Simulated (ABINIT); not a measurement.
Runs of ABINIT 10.8.3 (patched build) on CuO (Tenorite). The structure is monoclinic, space group C2/c (No. 15). Conventional cell: a = 4.684 Å, b = 3.423 Å, c = 5.129 Å, α = 90.00°, β = 99.54°, γ = 90.00°. Cu (site symmetry -1) is surrounded by 4 O at 1.95 to 1.96 Å. O (site symmetry 2) has 4 Cu at 1.95 to 1.96 Å as nearest neighbours. 

```tsv
task	level	potentials or basis	k mesh	cutoff (eV)	bands in the sums	broadening (eV)	scissor shift (eV)	tensor components	fine-grid cutoff	gap on the mesh (eV)	pressure (GPa)	largest force (eV/Å)
optical spectrum	PBE	PseudoDojo NC SR PBE v0.4.1 standard	12 × 12 × 6	1252	31	0.15	0	11 × 22 × 33	-	none	5.5	0.28
positron lifetime	PBEsol	JTH PAW PBE v2.0	7 × 7 × 4	490	-	-	-	-	979.61 eV	none	-	0.36
single point	PBE	PseudoDojo NC SR PBE v0.4.1 standard	8 × 8 × 4	1252	-	-	-	-	-	none	5.5	0.29
single point	PBE	SG15 NC PBE v1.2	8 × 8 × 4	1088	-	-	-	-	-	none	5.3	(a)
optical spectrum	PBEsol	PseudoDojo NC SR PBEsol v0.4 stringent	12 × 12 × 6	1306	31	0.15	0	11 × 22 × 33	-	none	-3.7	0.37
positron lifetime	LDA	JTH PAW LDA v2.0	7 × 7 × 4	490	-	-	-	-	979.61 eV	none	-	(b)
single point	LDA	PseudoDojo NC SR LDA v0.4.1 standard	8 × 8 × 4	1252	-	-	-	-	-	none	-9.7	0.49
single point	PBE	unnamed-code NC PBE	8 × 8 × 4	1252	-	-	-	-	-	none	(d)	(c)
```

Alike in all rows: no spin polarisation; cell as given; smearing fermi-dirac 0.05 eV.

Problem. Estimate the missing entries.

Solution. (a) 0.26; (b) 0.48; (c) 0.27; (d) 5.7.

Caveats: the run has no spin polarisation; semilocal functionals often make such compounds metallic where correlation or magnetic order opens a gap, which also shifts bond lengths; the intraband (Drude) term is left out (some runs); spectra need much finer meshes, so this one isn't converged (some runs); the PAW basis is incomplete for the positron (some runs); the PAW data sets were made with another functional, which shifts forces and pressure a little (some runs).

A k mesh can miss the band edges.

A gap of «none» marks a metal or a gap under the smearing width.

Not every run made on this cell is shown here.

Run times: 8 timed runs behind this (inputs of 4 atoms) needed 61 s to 8 min of wall time each (median 81 s), on 1 to 4 threads or MPI ranks of various Arm Neoverse and Intel Xeon processors. Of these: PBE single point (3 runs), 61 to 97 s each on 4 MPI ranks; LDA single point, 86 s on 4 MPI ranks. The times give a sense of scale, and aren't a controlled comparison. The hosts were shared with other jobs, which can slow a run.
